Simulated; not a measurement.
# CsCa7F16: the cost of one run

Computed with an electronic-structure code (DFT, PBE, plane-wave PAW, default files, scalar-relativistic, unless a step's input says otherwise).

## 1. The structure to begin with

It takes space group Fm-3m (No. 225, cubic). The conventional cell has a = 11.032 Å, b = 11.032 Å, c = 11.032 Å, α = 90.00°, β = 90.00°, γ = 90.00°. Around Cs (site symmetry m-3m) lie 8 F at 2.39 Å. Around Ca (site symmetry mmm) lie 8 F at 2.39 Å. Ca (site symmetry m-3m) is surrounded by 8 F at 2.39 Å. F (site symmetry 3m) is surrounded by 4 Ca at 2.39 Å. F (site symmetry 3m) is surrounded by 3 Ca at 2.39 Å and 1 Cs at 2.39 Å.

Structure file:

```xyz
24
Lattice="0.0000 5.5161 5.5161 5.5161 0.0000 5.5161 5.5161 5.5161 0.0000" Properties=species:S:1:pos:R:3 pbc="T T T"
Cs    0.0000    0.0000    0.0000
Ca    2.7580    2.7580    0.0000
Ca    2.7580    0.0000    2.7580
Ca    5.5161    2.7580    2.7580
Ca    0.0000    2.7580    2.7580
Ca    2.7580    5.5161    2.7580
Ca    2.7580    2.7580    5.5161
Ca    5.5161    5.5161    5.5161
F     4.1370    4.1370    4.1370
F     6.8951    6.8951    4.1370
F     6.8951    4.1370    6.8951
F     9.6531    6.8951    6.8951
F     4.1370    6.8951    6.8951
F     6.8951    9.6531    6.8951
F     6.8951    6.8951    9.6531
F     9.6531    9.6531    9.6531
F     1.3790    1.3790    1.3790
F     4.1370    4.1370    1.3790
F     4.1370    1.3790    4.1370
F     6.8951    4.1370    4.1370
F     1.3790    4.1370    4.1370
F     4.1370    6.8951    4.1370
F     4.1370    4.1370    6.8951
F     6.8951    6.8951    6.8951
```

Atom 1 of the input is the impurity.

## 2. Single point at the given positions

input.yaml

```yaml
crystal:
  lattice:
    - [0.0, 5.5160519364, 5.5160519364]
    - [5.5160519364, 0.0, 5.5160519364]
    - [5.5160519364, 5.5160519364, 0.0]
  atoms:
    - { symbol: Cs, position: [0.0, 0.0, 0.0] }
    - { symbol: Ca, position: [0.0, 0.0, 0.5] }
    - { symbol: Ca, position: [0.0, 0.5, 0.0] }
    - { symbol: Ca, position: [0.0, 0.5, 0.5] }
    - { symbol: Ca, position: [0.5, 0.0, 0.0] }
    - { symbol: Ca, position: [0.5, 0.0, 0.5] }
    - { symbol: Ca, position: [0.5, 0.5, 0.0] }
    - { symbol: Ca, position: [0.5, 0.5, 0.5] }
    - { symbol: F, position: [0.375, 0.375, 0.375] }
    - { symbol: F, position: [0.375, 0.375, 0.875] }
    - { symbol: F, position: [0.375, 0.875, 0.375] }
    - { symbol: F, position: [0.375, 0.875, 0.875] }
    - { symbol: F, position: [0.875, 0.375, 0.375] }
    - { symbol: F, position: [0.875, 0.375, 0.875] }
    - { symbol: F, position: [0.875, 0.875, 0.375] }
    - { symbol: F, position: [0.875, 0.875, 0.875] }
    - { symbol: F, position: [0.125, 0.125, 0.125] }
    - { symbol: F, position: [0.125, 0.125, 0.625] }
    - { symbol: F, position: [0.125, 0.625, 0.125] }
    - { symbol: F, position: [0.125, 0.625, 0.625] }
    - { symbol: F, position: [0.625, 0.125, 0.125] }
    - { symbol: F, position: [0.625, 0.125, 0.625] }
    - { symbol: F, position: [0.625, 0.625, 0.125] }
    - { symbol: F, position: [0.625, 0.625, 0.625] }
total_charge: -1
kpoints:
  mp_grid: { grid: [3, 3, 3] }
scf:
  occupations: { method: fermi_dirac, width: 0.01 }
hamiltonian:
  xc: pbe
  pseudopotentials: { kind: paw }
output:
  forces: true
  stress: true
  populations: true
  efg:
    quadrupole_moments_barn: { Cs: -0.00343, Ca: -0.0408 }
    contact_densities: true
```

Launch:

```
$ dft run input.yaml --threads 1 --pin off --max-ram 2560MiB --backend cpu --events-out ev --progress --plain --runs-dir out
```

What time and memory should one allow on 1 thread of Arm Neoverse V1, shared host?

About 23 s, with a peak of 0.7 GiB.
